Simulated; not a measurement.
Troubleshooting: FeCl2

The cell (3 atoms) is FeCl2 as a measured crystal structure (space group P-3m1). Sizeable forces remain on the atoms, so the positions aren't those of the computed minimum. Source: COD entry 9016549, which need not be the ambient phase.

These are results of DFT, LDA, PAW, plane waves, scalar-relativistic, not measurements.

```yaml
crystal:
  lattice:
    - [3.58499954, 0.0, 0.0]
    - [-1.79249977, 3.10470067, 0.0]
    - [0.0, 0.0, 5.735]
  atoms:
    - { symbol: Fe, position: [0.0, 0.0, 0.0], spin: 4.0 }
    - { symbol: Cl, position: [0.33333333, 0.66666667, 0.2393] }
    - { symbol: Cl, position: [0.66666667, 0.33333333, 0.7607] }
magnetization:
  spin_polarized: true
hamiltonian:
  xc: lda
  pseudopotentials: { kind: paw }
basis:
  ecutwfc: 420
kpoints:
  mp_grid: { grid: [6, 6, 4] }
scf:
  occupations: { method: fermi_dirac, width: 0.03 }
  lower_state_search: "off"
  algorithm: density_mixing
  max_iter: 80
  mixing: { algorithm: anderson, ndim: 1, beta: 0.7, preconditioner: kerker }
output:
  forces: true
  stress: true
```

The starting density is a sum of atomic densities.

A semilocal functional without U tends to delocalise d and f electrons, and can give a metal where the real compound is an insulator. With one magnetic atom in the cell its copies can only be parallel; orders in a larger cell may lie lower. Only one magnetic start was run, with no search, so the state need not be the lowest.

The run was started with:
```sh
dft run input.yaml --threads 2 --pin off --max-ram 5120MiB --backend cpu --events-out ev --progress --plain --runs-dir out
```

It took 23 s on 2 threads of Intel(R) Xeon(R) Platinum 8559C (Emerald Rapids), with other jobs on the host, peak memory 0.39 GiB.

| iteration | Harris–Foulkes energy + 6523 (eV) | largest residual (eV) | M (μB) | absolute moment (μB) |
| --- | --- | --- | --- | --- |
| 1 | 0.3184 | 1.52e+02 | 0.52 | 0.58 |
| 2 | -41.8501 | 3.59e+02 | 0.63 | 0.65 |
| 3 | -102.4287 | 4.40e+02 | 0.46 | 0.47 |
| 4 | -133.4137 | 4.95e+02 | 0.32 | 0.37 |
| 5 | -106.7940 | 4.67e+02 | 0.59 | 0.61 |
| 6 | -132.2285 | 4.80e+02 | 0.18 | 0.18 |
| 8 | -131.9769 | 4.78e+02 | 0.02 | 0.03 |
| 15 | -114.4493 | 4.77e+02 | 0.00 | 0.00 |
| 23 | -114.4369 | 4.77e+02 | 0.00 | 0.00 |
| 30 | -131.4084 | 4.77e+02 | -0.01 | 0.01 |
| 37 | -114.4154 | 4.77e+02 | 0.00 | 0.00 |
| 44 | -131.4108 | 4.77e+02 | -0.01 | 0.01 |
| 51 | -114.4069 | 4.77e+02 | 0.00 | 0.00 |
| 58 | -131.4063 | 4.77e+02 | -0.01 | 0.01 |
| 66 | -131.4088 | 4.77e+02 | 0.00 | 0.00 |
| 73 | -114.3988 | 4.77e+02 | 0.00 | 0.00 |
| 76 | -131.4062 | 4.77e+02 | 0.00 | 0.00 |
| 77 | -114.3958 | 4.77e+02 | 0.00 | 0.00 |
| 78 | -131.4039 | 4.77e+02 | 0.00 | 0.00 |
| 79 | -114.4459 | 4.77e+02 | 0.00 | 0.00 |
| 80 | -131.4234 | 4.77e+02 | 0.00 | 0.00 |

The run ends with: did not converge after 80 iterations: dr2 = 4.77e2 (threshold 1.00e-7), under the density mixer `anderson` [...]

Task: Diagnose the failure and say what to change.

Result: The run falls into a cycle of 2 steps and the residual stays around 5e+02 eV: the energy estimate swings by 17 eV, as each step overshoots and the next one undoes it. The setting at fault is “linear mixing, β 0.7, Kerker”: with the default settings (MSR1 mixing, preconditioner Kerker) the same cell converges in 14 iterations, spin-polarised, site moments Fe1 3.45 μB, total 4.00 μB per cell, no gap on the k-mesh. Simple mixing is stable only while β stays under 2 divided by the largest eigenvalue of the (preconditioned) dielectric matrix; here it overshoots. Changes that cure it: mixing history raised to 8 (20 iterations). Converges, but to another state than the default run: a switch to direct minimisation allowed after 20 iterations, with a limit of 80 (40 iterations, a free energy 407 meV/atom higher, forces change by up to 1.439 eV/Å, pressure -15.4 GPa against -6.5, moments Fe1 0.01 μB against Fe1 3.45). Makes the iteration stable but too slow for the limit: β lowered to 0.175 (not converged after 80 iterations). No help: preconditioner removed (cycles, last residual 5e+03 eV).
